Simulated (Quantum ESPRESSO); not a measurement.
**Ra under changes of volume**

One of the cells (69.580 Å³/atom); the others are scaled copies at fixed shape and fractional positions:

```
Ra
1.0
    -2.59105    2.59105    2.59105
     2.59105   -2.59105    2.59105
     2.59105    2.59105   -2.59105
Ra
1
Direct
  0.00000 0.00000 0.00000
```

```yaml
Program: Quantum ESPRESSO 7.5
Functional: PBE
Potentials_or_basis: SSSP 1.3 efficiency PBE
Cutoff: 1075 eV
Density_cutoff: 8599 eV
k_mesh: 7 × 7 × 7
Occupations: fermi-dirac, width 0.05 eV
Spin: no spin polarisation
```

```csv
volume (Å³/atom),energy over the lowest point (meV/atom),pressure (GPa)
65.487,15.22,0.2
66.852,9.20,0.0
68.216,?,?
69.580,1.74,-0.3
70.945,0.18,-0.5
72.309,0.00,-0.6
```

Task: What does the run at 68.216 Å³/atom give?

Result: Energy over the lowest point 4.71 meV/atom; pressure -0.2 GPa.

Worked out: A Birch-Murnaghan fit of order 3 (a polynomial in V^(-2/3)) to the other rows has its minimum at 71.81 Å³/atom with B0 = V·E''(V) = 8.3 GPa (rough, since the energies scatter). It gives 4.73 meV/atom at 68.216 Å³/atom, against the run's 4.71, and -dE/dV = 0.4 GPa, against -0.2.

Energies are extrapolated to zero smearing.

Cost: 6 timed runs behind this (PBE single point) needed 50 to 74 s of wall time each (median 61 s), on 2 MPI ranks of AMD EPYC 7571. Launch command: `OMP_NUM_THREADS=1 mpirun -n 2 pw.x -nk 2 -in pw.in > pw.out`. The hosts were shared with other jobs, which can slow a run.
